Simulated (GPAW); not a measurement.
# TiH2 (I4/mmm) in GPAW: a series of runs

One crystal, TiH2, is run at these levels: BP86+D3M(BJ), RPBE+D3(BJ)+U, M06-L+D4, revPBE+U; tasks: density of states, band structure, single point.

Program: GPAW 26.7.0. These are calculated values, not measurements. Logs are shortened: lines on timing, memory, paths and dates and some standing lists are left out, and cuts for length are marked. The log counts tension as positive stress, the text compression.

**1. The undisturbed crystal**

It takes space group I4/mmm (No. 139, tetragonal). The conventional cell has a = 3.193 Å, b = 3.193 Å, c = 4.267 Å, α = 90.00°, β = 90.00°, γ = 90.00°. Ti (site symmetry 4/mmm) is surrounded by 8 H at 1.92 Å. H (site symmetry -4m2) is surrounded by 4 Ti at 1.92 Å and 2 H at 2.13 Å.

**2. Density of states, BP86+D3M(BJ), collinear spin, random start (volume scaled by 1.08)**

run.py

```python
import numpy as np
from ase.calculators.mixing import SumCalculator
from ase.dft.bandgap import bandgap
from ase.io import read, write
from ase.units import GPa
from dftd3.ase import DFTD3
from gpaw import GPAW, PW, setup_paths

setup_paths.insert(0, '.')

atoms = read('POSCAR')
atoms.set_initial_magnetic_moments([0.4, 0.0, 0.0])

calc = GPAW(mode=PW(600),
            xc='GGA_X_B88+GGA_C_P86',
            kpts={'size': (9, 9, 9), 'gamma': True},
            occupations={'name': 'fermi-dirac', 'width': 0.05},
            nbands=18,
            convergence={'density': 1e-05, 'energy': 1e-05},
            maxiter=150,
            txt='gpaw.txt')
atoms.calc = SumCalculator([calc, DFTD3(method='bp', damping='d3bjm')])
energy = atoms.get_potential_energy()
forces = atoms.get_forces()
stress = atoms.get_stress()
calc.write('gs.gpw')
write('result.traj', atoms)
print(f'Energy: {energy:.6f} eV')
print('Forces (eV/A):')
print(forces.round(4))
print('Stress (GPa):', (stress / GPa).round(3))
print('Moments:', calc.get_magnetic_moments().round(3))
print('Fermi level:', round(calc.get_fermi_level(), 4), 'eV')
print(f'Gap: {bandgap(calc)[0]:.4f} eV, direct: {bandgap(calc, direct=True)[0]:.4f} eV')

dense = calc.fixed_density(kpts={'size': (13, 13, 13), 'gamma': True}, update_fermi_level=True,
                           nbands=27, convergence={'bands': 'CBM+6.0', 'eigenstates': 1e-6}, txt='dos.txt')
ef = dense.get_fermi_level()
dos = dense.dos(shift_fermi_level=False)
energies = np.linspace(ef - 14, ef + 6, 401)
spins = [0, 1]
columns = [energies] + [dos.raw_dos(energies, spin=s, width=0.1) for s in spins]
for symbol, l in [('H', 0), ('Ti', 0), ('Ti', 1), ('Ti', 2)]:
    for s in spins:
        columns.append(sum(dos.raw_pdos(energies, a=a.index, l=l, spin=s, width=0.1)
                           for a in atoms if a.symbol == symbol))
np.savetxt('dos.dat', np.array(columns).T, fmt='%.4f')
print('Fermi level on the dense mesh:', round(ef, 4), 'eV')
```

POSCAR

```
TiH2
1.0
   -1.6379859593      1.6379859593      2.1889402093
    1.6379859593     -1.6379859593      2.1889402093
    1.6379859593      1.6379859593     -2.1889402093
Ti H
1 2
Direct
    0.0000000000      0.0000000000      0.0000000000
    0.2500000000      0.7500000000      0.5000000000
    0.7500000000      0.2500000000      0.5000000000
```

Potentials or basis: PAW data sets generated in the run's folder for this functional, pw.

Launch:

```bash
$ gpaw-setup -f GGA_X_B88+GGA_C_P86 H Ti
$ OMP_NUM_THREADS=1 python run.py
```

gpaw.txt:

```text
__  _  _
 | _ |_)|_||  |
 |__||  | ||/\| - 26.7.0

Input parameters:
  mode=PW(ecut=600.0),
  convergence={'density': 1e-05, 'energy': 1e-05},
  kpts=MonkhorstPack(size=(9, 9, 9), gamma=True),
  maxiter=150,
  nbands=18,
  occupations=Occupations(name='fermi-dirac', width=0.05),
  xc=XC(name='GGA_X_B88+GGA_C_P86')

Diagonalizing LCAO Hamiltonian
Converting LCAO to pw mode

        H
           H

       Ti

Atoms  # Å, Bohr magnetons
|   | symbol |        x |        y |        z |    initial magnetic moments |
|---|--------|----------|----------|----------|-----------------------------|
| 0 |     Ti | 0.000000 | 0.000000 | 0.000000 | ( 0.0000,  0.0000,  0.4000) |
| 1 |      H | 1.637986 | 0.000000 | 1.094470 | ( 0.0000,  0.0000,  0.0000) |
| 2 |      H | 0.000000 | 1.637986 | 1.094470 | ( 0.0000,  0.0000,  0.0000) |

Unit cell  # Å
| periodic |         x |         y |         z |  lengths |     angles |
|----------|-----------|-----------|-----------|----------|------------|
|      yes | -1.637986 |  1.637986 |  2.188940 | 3.187076 | 118.145904 |
|      yes |  1.637986 | -1.637986 |  2.188940 | 3.187076 | 118.145904 |
|      yes |  1.637986 |  1.637986 | -2.188940 | 3.187076 |  93.242555 |

Number of symmetries: 16
Symmetry operations  # r_c * U_cc + t_c -> r_c
|    | kind |            matrix            |
|----|------|------------------------------|
|  0 |  σ   |  1, 1, 1,  0, 0,-1,  0,-1, 0 |
|  1 |  C4  |  1, 1, 1,  0, 0,-1, -1, 0, 0 |
|  2 |  E   |  1, 0, 0,  0, 1, 0,  0, 0, 1 |
|  3 |  σ   |  1, 0, 0,  0, 1, 0, -1,-1,-1 |
|  4 |  σ   |  0, 1, 0,  1, 0, 0,  0, 0, 1 |
|  5 |  C2  |  0, 1, 0,  1, 0, 0, -1,-1,-1 |
|  6 |  C2  |  0, 0, 1, -1,-1,-1,  1, 0, 0 |
|  7 |  S4  |  0, 0, 1, -1,-1,-1,  0, 1, 0 |
|  8 |  C4  |  0, 0,-1,  1, 1, 1,  0,-1, 0 |
|  9 |  σ   |  0, 0,-1,  1, 1, 1, -1, 0, 0 |
| 10 |  σ   |  0,-1, 0, -1, 0, 0,  1, 1, 1 |
| 11 |  C2  |  0,-1, 0, -1, 0, 0,  0, 0,-1 |
| 12 |  C2  | -1, 0, 0,  0,-1, 0,  1, 1, 1 |
| 13 |  i   | -1, 0, 0,  0,-1, 0,  0, 0,-1 |
| 14 |  S4  | -1,-1,-1,  0, 0, 1,  1, 0, 0 |
| 15 |  C2  | -1,-1,-1,  0, 0, 1,  0, 1, 0 |

BZ-sampling:
  Number of BZ points: 729
  Number of IBZ points: 75

  Monkhorst-Pack size: [9, 9, 9]
  Monkhorst-Pack shift: [0, 0, 0]

K-points  # in reciprocal-cell coordinates
|     |                                coordinates |     weight |
|-----|--------------------------------------------|------------|
|   0 | (  0.00000000,   0.00000000,   0.00000000) | 0.00137174 |
|   1 | (  0.11111111,  -0.11111111,   0.00000000) | 0.00548697 |
|   2 | (  0.11111111,  -0.11111111,   0.11111111) | 0.00548697 |
|   3 | (  0.11111111,   0.00000000,   0.00000000) | 0.01097394 |
|   4 | (  0.11111111,   0.11111111,  -0.11111111) | 0.00274348 |
|   5 | (  0.22222222,  -0.22222222,   0.00000000) | 0.00548697 |
|   6 | (  0.22222222,  -0.22222222,   0.11111111) | 0.01097394 |
|   7 | (  0.22222222,  -0.22222222,   0.22222222) | 0.00548697 |
|   8 | (  0.22222222,  -0.11111111,   0.00000000) | 0.02194787 |
|   9 | (  0.22222222,  -0.11111111,   0.11111111) | 0.01097394 |
| ... |                                            |            |
|  74 | (  0.44444444,   0.44444444,   0.44444444) | 0.01097394 |

Plane wave coefficients: 809
Cutoff: 600.0 eV

Spin-components: 2 (collinear spins)
Bands:           18
Projectors:      12
Spin-degeneracy: 1
Datatype:        complex128

Density:
  Valence electrons: 14.0
  Components: 2
  Grid points: [20 20 20]
  Charge: 0.0  # |e|

Potential:
  Grid points: [20 20 20]

species:
  Ti:
    name:    Titanium
    Z:       22.0
    valence: 12
    core:    10
    charge:  0.0  # [|e|]
    compensation charges:
      type: gauss
      rc: 0.38  # [Å]
      lmax: 2
    cutoffs:
      filter: 2.23  # [Å]
      core: 1.02  # [Å]
    projectors
    | kind |    occ | energy [eV] | rcut [Å] |
    |------|--------|-------------|----------|
    |   3s |  2.000 |     -62.695 |    1.270 |
    |   4s |  2.000 |      -4.606 |    1.270 |
    |   3p |  6.000 |     -38.943 |    1.058 |
    |   4p |  0.000 |      -1.556 |    1.058 |
    |   3d |  2.000 |      -4.386 |    1.058 |
    |    d |        |      22.825 |    1.058 |

    Using partial waves for Ti as LCAO basis

  H:
    name:    Hydrogen
    Z:       1.0
    valence: 1
    core:    0
    charge:  0.0  # [|e|]
    compensation charges:
      type: gauss
      rc: 0.15  # [Å]
      lmax: 2
    cutoffs:
      filter: 0.85  # [Å]
      core: 0.53  # [Å]
    projectors
    | kind |    occ | energy [eV] | rcut [Å] |
    |------|--------|-------------|----------|
    |   1s |  1.000 |      -6.636 |    0.476 |
    |    s |        |      20.576 |    0.476 |
    |    p |        |       0.000 |    0.476 |

    Using partial waves for H as LCAO basis

Reference energy: -23258.644085  # eV

eigensolver:
  PPCG
  Converge bands: occupied
  niter=2

density mixing:
  MSR1-Mixer
  Pratt-step length: 0.05
  Maximum mixing coefficient: 0.75
  Old densities: 10
  SVD Regularization: 0.005
  Good broyden scale: 1.0
  Trust region scale: 1.0
  Backstep threshold: 4.0
  History deletion threshold: 6.0
  Fourier metric: weight=20.0, sigma=0.015

occupation numbers:
  Fermi-Dirac:
    width: 0.0500  # eV

poisson solver:
  ecut: 4800.0  # eV

xc functional:
  name: GGA_X_B88+GGA_C_P86 with 2 nearest neighbor stencil

convergence criteria:
- Maximum integral of absolute [dens]ity change: 1e-05 electrons / valence electron
- Maximum [total energy] change in last 3 cyles: 1e-05 eV / valence electron
- Maximum integral of absolute [eigenst]ate change: 4e-08 eV^2 / valence electron
maximum number of iterations: 150

SCF iterations
|iter     | |      energy | eigst |  dens |  magmom |
|---------|-|-------------|-------|-------|---------|
|iter:   1| |  -15.291436 | +0.06 |       |  +0.4012|
|iter:   2| |  -15.123910 | -2.94 | -0.97 |  +0.3900|
|iter:   3| |  -14.535160 | -1.72 | -1.01 |  +0.2628|
|iter:   4| |  -14.530032 | -2.89 | -1.59 |  +0.2061|
|iter:   5| |  -14.530911 | -3.87 | -1.92 |  +0.1495|
|iter:   6| |  -14.532498 | -4.13 | -2.28 |  +0.0552|
|iter:   7| |  -14.532676 | -5.02 | -2.63 |  +0.0253|
|iter:   8| |  -14.532765 | -4.98 | -2.96 |  +0.0018|
|iter:   9| |  -14.532766c| -6.78 | -3.80 |  +0.0012|
|iter:  10| |  -14.532767c| -7.15 | -4.09 |  +0.0002|
|iter:  11| |  -14.532767c| -8.26c| -4.71 |  +0.0001|
|iter:  12| |  -14.532767c| -8.09c| -5.14c|  -0.0000|

Converged in 12 steps
Energy contributions relative to reference atoms: (reference = -23258.644085)

Energy contributions:
  Kinetic:           8.970077
  Coulomb:         -10.790524
  Zero:             -0.022629
  External:          0.000000
  Xc:              -12.683188
  Entropy:          -0.013007
  Spinorbit:         0.000000
  ----------------------------
  Free energy:     -14.539270
  Extrapolated:    -14.532767

dipole moment: (-5.206268, -5.206268, -6.957453)  # |e|*Ang

Total magnetic moment: (0.000000, 0.000000, -0.000010)

Local magnetic moments
|        x |        y |         z |
|----------|----------|-----------|
| 0.000000 | 0.000000 | -0.000007 |  # Ti   0
| 0.000000 | 0.000000 |  0.000001 |  # H    1
| 0.000000 | 0.000000 |  0.000001 |  # H    2

Fermi level: 7.117
Eigenvalues  # (at kpt = [0.000, 0.000, 0.000])
| band index |      eig [eV] | occ [0-1] |      eig [eV] | occ [0-1] |
|------------|---------------|-----------|---------------|-----------|
|          0 |       -50.217 |     1.000 |       -50.217 |     1.000 |
|          1 |       -26.356 |     1.000 |       -26.356 |     1.000 |
|          2 |       -26.356 |     1.000 |       -26.356 |     1.000 |
|          3 |       -26.345 |     1.000 |       -26.345 |     1.000 |
|          4 |        -2.968 |     1.000 |        -2.968 |     1.000 |
|          5 |         6.800 |     0.998 |         6.800 |     0.998 |
|          6 |         6.800 |     0.998 |         6.800 |     0.998 |
|          7 |         7.072 |     0.710 |         7.072 |     0.710 |
|          8 |         7.441 |     0.002 |         7.441 |     0.002 |
|          9 |         8.233 |     0.000 |         8.233 |     0.000 |
|         10 |         8.598 |     0.000 |         8.598 |     0.000 |
|         11 |        20.697 |     0.000 |        20.697 |     0.000 |
|         12 |        22.235 |     0.000 |        22.235 |     0.000 |
|         13 |        22.235 |     0.000 |        22.235 |     0.000 |
|         14 |        23.129 |     0.000 |        23.129 |     0.000 |
|         15 |        24.268 |     0.000 |        24.268 |     0.000 |
|        ... |               |           |               |           |
|         17 |        24.883 |     0.000 |        24.883 |     0.000 |

No gap
No difference between direct/indirect transitions

Forces  # eV/Ang
|       x |       y |       z |
|---------|---------|---------|
| 0.00000 | 0.00000 | 0.00000 |  # Ti   0
| 0.00000 | 0.00000 | 0.00000 |  # H    1
| 0.00000 | 0.00000 | 0.00000 |  # H    2

Stress tensor  # eV/Ang^3
|         x |         y |         z |
|-----------|-----------|-----------|
|  0.065321 |  0.000000 | -0.000000 |
|  0.000000 |  0.065321 | -0.000000 |
| -0.000000 | -0.000000 |  0.062124 |

# Writing to gs.gpw (mode='')
```

It took 1.8 min on 1 thread of Arm Neoverse V1, shared host; peak memory 0.39 GiB.

Results:

```yaml
Free_energy: -15.3490 eV
Pressure: -16.0 GPa
Band_gap_on_the_k_mesh: none (metal or under the smearing width)
Net_moment: 0.00 μB per cell
Dispersion_energy_per_atom: -0.270 eV
Density_of_states_at_the_Fermi_level: 1.50 states/eV per cell
```

Levels at points of the mesh, in eV from the Fermi level:
Spin up:
| k point | band 5 | band 6 | band 7 | band 8 | band 9 | band 10 |
| --- | --- | --- | --- | --- | --- | --- |
| (0.00, 0.00, 0.00) | -10.08 | -0.32 | -0.32 | -0.04 | 0.32 | 1.12 |
Spin down:
| k point | band 4 | band 5 | band 6 | band 7 | band 8 | band 9 | band 10 | band 11 |
| --- | --- | --- | --- | --- | --- | --- | --- | --- |
| (0.00, 0.00, 0.00) | -33.46 | -10.08 | -0.32 | -0.32 | -0.04 | 0.32 | 1.12 | 1.48 |

States per cell in windows of 0.5 eV (zero at the Fermi level; states under -8 eV left out):
```tsv
from (eV)	up	down
-8.0	0.09	0.09
-7.5	0.13	0.13
-7.0	0.18	0.18
-6.5	0.18	0.18
-6.0	0.25	0.25
-5.5	0.50	0.50
-5.0	0.26	0.26
-4.5	0.10	0.10
-4.0	0.06	0.06
-3.5	0.03	0.03
-3.0	0.02	0.02
-2.5	0.08	0.08
-2.0	0.18	0.18
-1.5	0.21	0.21
-1.0	0.22	0.22
-0.5	0.30	0.30
0.0	0.41	0.41
0.5	0.51	0.51
1.0	0.50	0.50
1.5	0.79	0.79
2.0	0.49	0.49
2.5	0.26	0.26
3.0	0.10	0.10
3.5	0.14	0.14
4.0	0.32	0.32
4.5	0.30	0.30
5.0	0.13	0.13
5.5	0.08	0.08
```

Caveat: pairwise dispersion overbinds metals, which lowers pressure and volume.

(Part 1 of 2 ends here.)
